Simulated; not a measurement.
**NaLiV2O6: O-17 NMR of the central transition**

Cell: a Materials Project structure (computed, not necessarily an observed phase).

```cif
data_NaLiV2O6
_symmetry_space_group_name_H-M 'C2/c'
_symmetry_Int_Tables_number 15
_cell_length_a 10.7453
_cell_length_b 9.9418
_cell_length_c 5.9383
_cell_angle_alpha 90.000
_cell_angle_beta 113.144
_cell_angle_gamma 90.000
loop_
_atom_site_label
_atom_site_type_symbol
_atom_site_symmetry_multiplicity
_atom_site_Wyckoff_symbol
_atom_site_fract_x
_atom_site_fract_y
_atom_site_fract_z
Na Na 4 e 0.5000 0.4017 0.7500
Li Li 4 e 0.5000 0.2739 0.2500
V V 8 f 0.2981 0.0899 0.7973
O9 O 8 f 0.1274 0.1053 0.6781
O13 O 8 f 0.3747 0.2392 0.8825
O17 O 8 f 0.3487 0.0147 0.5675
```

One atom of each set is listed; the run and its k-mesh use a cell of 20 atoms with edges of 7.32, 7.32, 5.94 Å.

All values are calculated (DFT, PBE, plane waves and PAW, scalar-relativistic, 420 eV cutoff, Γ-centred 4×4×5 k-points, Fermi–Dirac smearing 0.02 eV), not measured.

O-17 has I = 5/2 and Q = -25.58 mb (Pyykkö 2018); at 18.8 T its Larmor frequency is ν₀ = 108.6 MHz. Only the quadrupole interaction is simulated: positions count from each site's isotropic chemical shift, and J coupling is left out, as are shift anisotropy and dipolar coupling, which fast spinning averages.

Q: What does the O-17 spectrum (fast magic-angle spinning) show for each site?

A: 

| site | first shell | C_Q (MHz) | η | P_Q (MHz) | δ_QIS (ppm) | breadth (kHz) |
| --- | --- | --- | --- | --- | --- | --- |
| O9 | 1 V at 1.69 Å, 1 Li at 1.99 Å, angle 134°; also 2 Na at 2.37–2.57 Å | 1.78 | 0.13 | 1.79 | -1.63 | 0.394 |
| O13 | 1 V at 1.68 Å, 1 Li at 2.09 Å, angle 120°; also 1 Na at 2.42 Å | 1.47 | 0.05 | 1.47 | -1.10 | 0.259 |
| O17 | 2 V at 1.81–1.82 Å, angle 146°; also 1 Li at 3.27 Å | -2.60 | 0.35 | 2.66 | -3.59 | 0.899 |

δ_QIS = −(ν_Q²/30ν₀²)[I(I+1) − 3/4](1 + η²/3) × 10⁶ ppm with ν_Q = 3|C_Q|/[2I(2I−1)]; it falls as 1/B₀² in ppm, and the breadth as 1/B₀ in kHz.

At O17 V_zz runs parallel to the line that joins its two neighbours (within 5°).

The largest force is 0.9 eV/Å, so the atoms aren't at the calculated equilibrium and relaxing them would move these values.

Hardware: 1 thread of Arm Neoverse V2 (aarch64; 8 cores open to the job, memory cap 2.5 GiB, no GPU), a shared host with a load of 0.2 a core. Wall time 56 s, CPU time 56 s, peak memory 0.85 GiB.
